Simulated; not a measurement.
# What moves the field gradients of Li₄H₆Ru?

Cell of run 1: a Materials Project structure (computed, not necessarily an observed phase), taken as it stands.

Space group R-3c:H (No. 167); a = 8.0898, c = 9.8599 Å, γ = 120.00°.

| site | Wyckoff | site symmetry | x | y | z |
| --- | --- | --- | --- | --- | --- |
| Li1 | 6a | 32 | 0.0000 | 0.0000 | 0.2500 |
| Li3 | 18e | .2 | 0.0514 | 0.7181 | 0.5833 |
| H | 36f | 1 | 0.1484 | 0.1888 | 0.3994 |
| Ru | 6b | -3. | 0.0000 | 0.0000 | 0.5000 |

One atom of each set is listed; the run and its k-mesh use a cell of 22 atoms with edges of 5.71, 5.71, 5.71 Å.

Relaxed positions (PBE, cell held):

Li1 (0.0000, 0.0000, 0.2500)
Li3 (0.0491, 0.7158, 0.5833)
H (0.1487, 0.1899, 0.3993)
Ru (0.0000, 0.0000, 0.5000)

All runs are DFT with the program (plane waves and PAW, scalar-relativistic unless spin–orbit coupling is named, Γ-centred meshes, Fermi–Dirac smearing where given) in this cell.

Run 1: PBE, atoms as given; 420 eV, 6×6×6 k-points, smearing 0.05 eV.
Run 2: PBE, atoms relaxed; 420 eV, 6×6×6 k-points, smearing 0.05 eV.
Run 3: r2SCAN, at the relaxed atoms; 500 eV, 6×6×6 k-points, smearing 0.05 eV.

```json
{"run": "1", "Li1 V_zz (η)": "-0.35 (0.00)", "Li3 V_zz (η)": "-0.28 (0.22)", "H V_zz (η)": "0.92 (0.10)", "Ru V_zz (η)": "1.71 (0.00)"}
{"run": "2", "Li1 V_zz (η)": "?", "Li3 V_zz (η)": "?", "H V_zz (η)": "?", "Ru V_zz (η)": "?"}
{"run": "3", "Li1 V_zz (η)": "-0.33 (0.00)", "Li3 V_zz (η)": "-0.27 (0.22)", "H V_zz (η)": "0.90 (0.10)", "Ru V_zz (η)": "1.80 (0.00)"}
```

V_zz in 10²¹ V/m².

Task: Estimate the row of run 2.

Result: Li1: -0.35 (0.00); Li3: -0.28 (0.22); H: 0.90 (0.10); Ru: 1.71 (0.00). It lies nearest to run 1, from whose tensors on these sites it differs by 0.02 at most (largest principal value of the difference, on H). Taken one at a time, the functional (r2SCAN with its higher cutoff) moves the tensors on these sites by up to 0.09 (largest principal value of the change, on Ru), the positions of the atoms (as given or relaxed) by 0.02 (H).

Without spin–orbit coupling (the program notes it for Ru) the gradients can shift by some per cent, and by up to a factor of two, as the program warns. With these PAW files V_zz is typically within 2 to 3 % of all-electron values, but misses above 10 % occur on Li, Ru.

Run times: 3 timed runs behind this (inputs of 22 atoms) needed 20 to 49 s of wall time each, on one thread of Arm Neoverse V2. Launch command: `dft run input.yaml --threads 1 --pin off --max-ram 2560MiB --backend cpu --events-out ev --progress --plain --runs-dir out`. The hosts were shared with other jobs. The program was a development build.
